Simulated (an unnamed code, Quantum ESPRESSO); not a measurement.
**BW: 3 runs at one level of theory**

```
W B
1.0
     1.58091   -4.24112    0.00000
     1.58091    4.24112    0.00000
     0.00000    0.00000    3.09513
W B
2 2
Direct
  0.14461 0.85539 0.25000
  0.85539 0.14461 0.75000
  0.43898 0.56102 0.25000
  0.56102 0.43898 0.75000
```

The cell comes from a database or a generator and needn't be the stable form of this composition.

Alike in all runs: task band structure; functional PBEsol; k mesh 9 × 9 × 9; occupations fermi-dirac, width 0.05 eV; no spin polarisation; no spin-orbit coupling. Pressure is positive in compression and, in plane waves, holds the error of the finite cutoff.

```tsv
program and potentials	plane-wave cutoff (eV)	notes	pressure (GPa)
unnamed code, all-electron LAPW, scalar-relativistic	-	-	-3.88
Quantum ESPRESSO, GBRV 1.5 PBEsol	762	-	-3.40
Quantum ESPRESSO, PseudoDojo 0.4.1 SR PBEsol standard	1034	-	-3.44
```

Force on atom 3 (B), eV/Å:

```tsv
program and potentials	x	y	z
unnamed code, all-electron LAPW, scalar-relativistic	0.000	0.037	0.000
Quantum ESPRESSO, GBRV 1.5 PBEsol	0.000	0.040	0.000
Quantum ESPRESSO, PseudoDojo 0.4.1 SR PBEsol standard	0.000	0.045	0.000
```

The pressure spans -3.88 (unnamed code, all-electron LAPW, scalar-relativistic) to -3.40 GPa (Quantum ESPRESSO, GBRV 1.5 PBEsol), with all-electron results at -3.88.

The functional is the same throughout but for its coding, so the spread measures potentials, basis and numerics; runs on potential files found faulty are left out.

Wall times with 4 atoms in the input: PBEsol band structure in the unnamed code, 51 s on 2 threads of Arm Neoverse V1. The hosts were shared, and the unnamed code was a development build. Quantum ESPRESSO was version 7.5.
